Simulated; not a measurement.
# A point defect in WS2: B interstitial

One table from this session's results is given with a row withheld; the runs are named, their logs left out.

Method: DFT PBE, scalar-relativistic, plane waves, PAW.

4 further runs of the same task are left out: 4 set aside as unsound or not needed. Runs told in other sessions of the task aren't counted.

## The starting structure

It takes space group R3m (No. 160, trigonal). The conventional cell has a = 3.188 Å, b = 3.188 Å, c = 22.423 Å, α = 90.00°, β = 90.00°, γ = 120.00°. Around W (site symmetry 3m) lie 6 S at 2.42 Å. S (site symmetry 3m) is surrounded by 3 W at 2.42 Å.

As a file:

```
CELL_PARAMETERS angstrom
1.59387 0.92022 7.47445
-1.59387 0.92022 7.47445
0.00000 -1.84045 7.47445
ATOMIC_POSITIONS crystal
W 0.00068 0.00068 0.00068
S 0.40407 0.40407 0.40407
S 0.26395 0.26395 0.26395
```

It goes back to an entry of the Materials Project, which need not be the stable form.

It is the result of an earlier relaxation at this level (volume 21.93 Å³/atom; gap on the mesh: 1.64 eV).

The host's static dielectric tensor, from an earlier linear-response run, has a mean of 8.80.

The perfect supercell (rows 1 1 -3; 1 -3 1; -3 1 1 in vectors of this cell) comes from an earlier run at this level (48 atoms, E(σ→0) -195063.0603 eV, gap 2.05 eV on its own mesh).

The first run:

File input.yaml:

```yaml
crystal:
  lattice:
    - [0.0, 7.3617871012, -7.4744493329]
    - [6.3754946469, -3.6808935506, -7.4744493329]
    - [-6.3754946469, -3.6808935506, -7.4744493329]
  atoms:
    - { symbol: W, position: [0.9993225508, 0.2493225508, 0.7493225508] }
    - { symbol: W, position: [0.2493225508, 0.9993225508, 0.7493225508] }
    - { symbol: W, position: [0.4993225508, 0.7493225508, 0.7493225508] }
    - { symbol: W, position: [0.9993225508, 0.4993225508, 0.4993225508] }
    - { symbol: W, position: [0.7493225508, 0.4993225508, 0.7493225508] }
    - { symbol: W, position: [0.2493225508, 0.2493225508, 0.4993225508] }
    - { symbol: W, position: [0.4993225508, 0.9993225508, 0.4993225508] }
    - { symbol: W, position: [0.9993225508, 0.7493225508, 0.2493225508] }
    - { symbol: W, position: [0.7493225508, 0.7493225508, 0.4993225508] }
    - { symbol: W, position: [0.2493225508, 0.4993225508, 0.2493225508] }
    - { symbol: W, position: [0.4993225508, 0.2493225508, 0.2493225508] }
    - { symbol: W, position: [0.9993225508, 0.9993225508, 0.9993225508] }
    - { symbol: W, position: [0.7493225508, 0.9993225508, 0.2493225508] }
    - { symbol: W, position: [0.2493225508, 0.7493225508, 0.9993225508] }
    - { symbol: W, position: [0.4993225508, 0.4993225508, 0.9993225508] }
    - { symbol: W, position: [0.7493225508, 0.2493225508, 0.9993225508] }
    - { symbol: S, position: [0.5959257293, 0.8459257293, 0.3459257293] }
    - { symbol: S, position: [0.8459257293, 0.5959257293, 0.3459257293] }
    - { symbol: S, position: [0.0959257293, 0.3459257293, 0.3459257293], spin: 0.143 }
    - { symbol: S, position: [0.5959257293, 0.0959257293, 0.0959257293] }
    - { symbol: S, position: [0.3459257293, 0.0959257293, 0.3459257293], spin: 0.143 }
    - { symbol: S, position: [0.8459257293, 0.8459257293, 0.0959257293] }
    - { symbol: S, position: [0.0959257293, 0.5959257293, 0.0959257293] }
    - { symbol: S, position: [0.5959257293, 0.3459257293, 0.8459257293] }
    - { symbol: S, position: [0.3459257293, 0.3459257293, 0.0959257293], spin: 0.143 }
    - { symbol: S, position: [0.8459257293, 0.0959257293, 0.8459257293] }
    - { symbol: S, position: [0.0959257293, 0.8459257293, 0.8459257293] }
    - { symbol: S, position: [0.5959257293, 0.5959257293, 0.5959257293] }
    - { symbol: S, position: [0.3459257293, 0.5959257293, 0.8459257293] }
    - { symbol: S, position: [0.8459257293, 0.3459257293, 0.5959257293] }
    - { symbol: S, position: [0.0959257293, 0.0959257293, 0.5959257293] }
    - { symbol: S, position: [0.3459257293, 0.8459257293, 0.5959257293] }
    - { symbol: S, position: [0.7360517199, 0.9860517199, 0.4860517199] }
    - { symbol: S, position: [0.9860517199, 0.7360517199, 0.4860517199] }
    - { symbol: S, position: [0.2360517199, 0.4860517199, 0.4860517199] }
    - { symbol: S, position: [0.7360517199, 0.2360517199, 0.2360517199] }
    - { symbol: S, position: [0.4860517199, 0.2360517199, 0.4860517199] }
    - { symbol: S, position: [0.9860517199, 0.9860517199, 0.2360517199], spin: 0.143 }
    - { symbol: S, position: [0.2360517199, 0.7360517199, 0.2360517199] }
    - { symbol: S, position: [0.7360517199, 0.4860517199, 0.9860517199] }
    - { symbol: S, position: [0.4860517199, 0.4860517199, 0.2360517199] }
    - { symbol: S, position: [0.9860517199, 0.2360517199, 0.9860517199], spin: 0.143 }
    - { symbol: S, position: [0.2360517199, 0.9860517199, 0.9860517199], spin: 0.143 }
    - { symbol: S, position: [0.7360517199, 0.7360517199, 0.7360517199] }
    - { symbol: S, position: [0.4860517199, 0.7360517199, 0.9860517199] }
    - { symbol: S, position: [0.9860517199, 0.4860517199, 0.7360517199] }
    - { symbol: S, position: [0.2360517199, 0.2360517199, 0.7360517199] }
    - { symbol: S, position: [0.4860517199, 0.9860517199, 0.7360517199] }
    - { symbol: B, position: [0.1640625, 0.1640625, 0.171875], spin: 0.143 }
  host:
    lattice:
      - [1.5938736617, 0.9202233877, 7.4744493329]
      - [-1.5938736617, 0.9202233877, 7.4744493329]
      - [0.0, -1.8404467753, 7.4744493329]
    atoms:
      - { symbol: W, position: [0.0006774492, 0.0006774492, 0.0006774492] }
      - { symbol: S, position: [0.4040742707, 0.4040742707, 0.4040742707] }
      - { symbol: S, position: [0.2639482801, 0.2639482801, 0.2639482801] }
basis:
  ecutwfc: 420
  xc_grid: 2
kpoints:
  mp_grid: { grid: [2, 2, 2], shift: [0.5, 0.5, 0.5] }
hamiltonian:
  xc: pbe
scf:
  occupations: { method: gaussian, width: 0.01 }
output:
  forces: true
  stress: false
  eigenvalues: true
  populations: true
  charged_corrections:
    defect_position: [0.1640625, 0.1640625, 0.171875]
    epsilon: [[11.5894, 0.0, 0.0], [0.0, 11.5894, 0.0], [0.0, 0.0, 3.2072]]
  write_density: true
  write_potential: true
  elf: true
  volumetric_format: npy
magnetization:
  spin_polarized: true
relax:
  adjacent_minimum: "off"
  f_tol: 0.025
  max_steps: 45
```

On the command line:

```
$ dft run input.yaml --threads 4 --pin off --max-ram 10240MiB --backend cpu --events-out ev --progress --plain --runs-dir out
```

Steps of the session up to this table: Relaxing the defect, charge 0; More of the same log: B interstitial, charge +0, atoms relaxed at the host's cell; Relaxing the defect, charge +1; More of the same log: B interstitial, charge +1, atoms relaxed at the host's cell; Relaxing the defect, charge +2; Relaxing the defect, charge +3; More of the same log: B interstitial, charge +3, atoms relaxed at the host's cell.

One of the session's tables, all rows but one given; the rest of the session is left out.

It belongs to the step «Putting the energies together». 

```
charge  E(defect cell) - E(host) (eV)  image and alignment correction (eV)  over the neutral state, Fermi level at the valence top (eV)  formation energy (eV)  largest move (Å)
    +3                       -178.549                                1.758                                                       -2.030                   3.31              2.31
    +2                       -169.702                                1.138                                                       -1.864                   3.47              2.16
    +1                              ?                                    ?                                                            ?                      ?                 ?
     0                       -150.578                                0.000                                                        0.000                   5.34              0.86
```

Q: Estimate the row for charge = +1 from the others.

Worked estimate for «E(defect cell) - E(host) (eV)». A straight line through the neighbours (2, -169.702) and (0, -150.578) gives -169.702 + (-150.578 + 169.702) × (1 − 2) / (0 − 2) = -160.140; a parabola fitted to 3 rows on both sides gives -160.378.

The run gave: E(defect cell) - E(host) (eV): -160.691; image and alignment correction (eV): 0.445; over the neutral state, Fermi level at the valence top (eV): -1.607; formation energy (eV): 3.73; largest move (Å): 2.01. In «E(defect cell) - E(host) (eV)» the line misses by +0.551 and the parabola by +0.313.

Atoms are taken from and returned to the elements' standard states: B -155.914 eV an atom at this level. Charged cells are corrected for image charges with the static dielectric tensor and aligned with the host's potential at far atoms (dft place-levels); the valence top of the host lies at 8.061 eV on the runs' scale, and no band-filling term is added.

To keep in mind: Warnings in the runs' records: structure snapped to symmetry.

Timing: 7 of the runs behind this (inputs of 3 to 49 atoms) took 11 s to 2.2 min of wall time each (median 23 s), on 4 threads of various AMD EPYC, Arm Neoverse and Intel Xeon processors. Of these: PBE single point (48 atoms), 14 s; PBE cell relaxation (3 atoms), 23 s; PBE relaxation (3 runs, 49 atoms), 51 s to 2.2 min each. This isn't a like-for-like benchmark. The machines were shared with other jobs. The program was a development build.
